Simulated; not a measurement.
# How much do the gradients of Sc₂S₃ depend on the method?

Cell: a computed structure from the Materials Project (it need not be an observed phase), taken as it stands.

```cif
data_structure
_symmetry_space_group_name_H-M 'P 1'
_symmetry_Int_Tables_number 1
_cell_length_a 6.7486
_cell_length_b 6.1963
_cell_length_c 9.5593
_cell_angle_alpha 90.000
_cell_angle_beta 90.000
_cell_angle_gamma 90.000
_cell_volume 399.73
loop_
_atom_site_label
_atom_site_type_symbol
_atom_site_fract_x
_atom_site_fract_y
_atom_site_fract_z
_atom_site_occupancy
Sc1 Sc 0.60328 0.45496 0.50853 1
Sc2 Sc 0.39672 0.54504 0.00853 1
Sc3 Sc 0.89672 0.95496 0.00853 1
Sc4 Sc 0.10328 0.04504 0.50853 1
Sc5 Sc 0.50311 0.99632 0.26125 1
Sc6 Sc 0.49689 0.00368 0.76125 1
Sc7 Sc 0.99689 0.49632 0.76125 1
Sc8 Sc 0.00311 0.50368 0.26125 1
S9 S 0.81686 0.17189 0.67365 1
S10 S 0.18314 0.82811 0.17365 1
S11 S 0.68314 0.67189 0.17365 1
S12 S 0.31686 0.32811 0.67365 1
S13 S 0.82152 0.17435 0.34152 1
S14 S 0.17848 0.82565 0.84152 1
S15 S 0.67848 0.67435 0.84152 1
S16 S 0.32152 0.32565 0.34152 1
S17 S 0.56103 0.16077 0.01005 1
S18 S 0.43897 0.83923 0.51006 1
S19 S 0.93897 0.66077 0.51006 1
S20 S 0.06103 0.33923 0.01005 1
```

Atom numbers follow the list; atoms alike are taken as one site, whose name carries the number of the first.

First run. Level of theory: DFT, PBE, plane waves and PAW, scalar-relativistic, 420 eV cutoff, Γ-centred 4×5×3 k-points, Fermi–Dirac smearing 0.02 eV.

| site | atom | V_zz (10²¹ V/m²) | η |
| --- | --- | --- | --- |
| Sc1 | 1 | -3.74 | 0.71 |
| Sc5 | 5 | -2.17 | 0.54 |
| S9 | 9 | -3.41 | 0.66 |
| S13 | 13 | -3.29 | 0.71 |
| S17 | 17 | -3.32 | 0.67 |

Second run. The same atoms and settings, except that the functional is r2SCAN and the cutoff is 500 eV.

Question: What does the second run give?

Answer: 

```tsv
site	atom	V_zz	η	change of V_zz
Sc1	1	-3.69	0.72	+0.05
Sc5	5	-2.16	0.57	+0.01
S9	9	-3.25	0.66	+0.16
S13	13	-3.13	0.70	+0.16
S17	17	-3.43	0.61	-0.11
```

The largest change of V_zz is on S9, from -3.41 to -3.25. In per cent, |V_zz| changes by -1 on Sc, -5 to +3 on S (all sites that start above 0.5).

Of two timed runs behind this (inputs of 20 atoms), the shorter took 1.7 min of wall time and the longer 3.2 min, on one thread of Intel Xeon Platinum 8259CL (Skylake/Cascade Lake). Launch command: `dft run input.yaml --threads 1 --pin off --max-ram 2560MiB --backend cpu --events-out ev --progress --plain --runs-dir out`. The hosts were shared, and the program was a development build.
